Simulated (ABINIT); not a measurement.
Runs of ABINIT 10.8.3 (patched build) on ZrO2. It takes space group Fm-3m (No. 225, cubic). The conventional cell has a = 5.090 Å, b = 5.090 Å, c = 5.090 Å, α = 90.00°, β = 90.00°, γ = 90.00°. Zr (site symmetry m-3m) has 8 O at 2.20 Å as nearest neighbours. O (site symmetry -43m) is surrounded by 4 Zr at 2.20 Å. Measurements of this composition are mostly on another form, of space group No. 14.

```tsv
task	level	potentials or basis	k mesh	cutoff (eV)	fine-grid cutoff	mesh quality	gap on the mesh (eV)	pressure (GPa)	V0 of scaled cells (Å³/atom)	B0 (GPa)
band structure	SOGGA	JTH PAW PBE v2.0	9 × 9 × 9	626	1224.51 eV	not flagged	3.32	-5.7	-	-
single point	PBE	JTH PAW PBE v2.0	5 × 5 × 5	626	1224.51 eV	coarse	3.55	3.0	-	-
equation of state	PBE+D2	JTH PAW PBE v2.0	9 × 9 × 9	626	1224.51 eV	not flagged	-	-	10.91	(a)
single point	PBEsol	JTH PAW PBE v2.0	7 × 7 × 7	626	1224.51 eV	not flagged	(c)	-4.3	-	-
band structure	WC	JTH PAW PBE v2.0	9 × 9 × 9	626	1224.51 eV	not flagged	3.35	-3.9	-	-
equation of state	PBE+D3	JTH PAW PBE v2.0	9 × 9 × 9	626	1224.51 eV	not flagged	-	-	11.00	(b)
equation of state	LDA-PZ	JTH PAW LDA v2.0	9 × 9 × 9	626	1224.51 eV	not flagged	-	-	10.58	269
equation of state	revPBE	JTH PAW PBE v2.0	9 × 9 × 9	626	1224.51 eV	not flagged	-	-	11.31	225
equation of state	PBE	JTH PAW PBE v2.0	9 × 9 × 9	626	1224.51 eV	not flagged	-	-	11.15	235
equation of state	PBE	JTH PAW PBE v2.0	9 × 9 × 9	490	979.61 eV	not flagged	-	-	11.15	235
band structure	RPBE	JTH PAW PBE v2.0	9 × 9 × 9	626	1224.51 eV	not flagged	3.45	7.7	-	-
band structure	LDA	JTH PAW LDA v2.0	9 × 9 × 9	626	1224.51 eV	not flagged	3.29	-10.1	-	-
```

Alike in all rows: no spin polarisation; cell as given; smearing fermi-dirac 0.05 eV.

Problem. Estimate the missing entries.

Solution. (a) 255; (b) 239; (c) 3.37.

Caveats: some runs use coarse meshes; pressures at fixed basis lie under the slope of the energies (some runs); the PAW data sets were made with another functional, which shifts forces and pressure a little (some runs); an odd mesh through Γ misses points on the zone boundary, where band edges often lie (some runs).

A k mesh can miss the band edges, and the runs leave out spin-orbit coupling on Zr.

Time and hardware: 12 timed runs behind this (inputs of 3 atoms) took 8.4 s to 2.2 min of wall time each (median 79 s), on one thread of Arm Neoverse V2. Among them: PBE single point, 8.4 s; LDA band structure, 47 s; RPBE band structure, 50 s; PBE equation of state (2 runs), 97 s to 2.2 min each; revPBE equation of state, 2.1 min; PBE+D3 equation of state, 2.2 min. Launch command: `abinit run.abi > log 2>&1`. The times give a sense of scale, and aren't a controlled comparison. The hosts were shared, so the times are rough.
